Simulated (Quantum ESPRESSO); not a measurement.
**TaRu: zone-centre phonons under several settings**

```
Ta Ru
1.0
     3.18700    0.00000    0.00000
     0.00000    3.18700    0.00000
     0.00000    0.00000    3.18700
Ta Ru
1 1
Cartesian
  1.5935 1.5935 1.5935
  0.0000 0.0000 0.0000
```

All runs used Quantum ESPRESSO 7.5; potentials GBRV 1.5 PBE; k mesh 7 × 7 × 7; relaxed cell; no spin polarisation; cutoff 762 eV; occupations cold, width 0.2 eV.

```csv
level,volume (Å³/atom),lowest optical mode without the field (cm⁻¹)
PBE,15.92,142
PBE+D2,15.36,150
PBE+D3(BJ),15.51,156
rPW86PBE+rVV10,16.22,150
rev-vdW-DF2,?,?
```

What stands in the row left open?

Volume 15.67 Å³/atom; lowest optical mode without the field 145 cm⁻¹.

Caveats: the mesh is thin for the phonons of a metal; pairwise dispersion overbinds metals, which lowers pressure and volume (some runs); the potentials were made for another functional, which shifts forces and pressure (some runs).

For the row left open. Caveat: the mesh is thin for the phonons of a metal; the potentials were made for another functional, which shifts forces and pressure.

Run times: 5 timed runs behind this took 5.5 to 10 min of wall time each (median 5.7 min), on one thread of Arm Neoverse V1. Of these: PBE+D2 phonon run, 5.5 min; PBE phonon run, 5.7 min; rev-vdW-DF2 phonon run, 10 min. This isn't a like-for-like benchmark. The hosts were shared with other jobs.
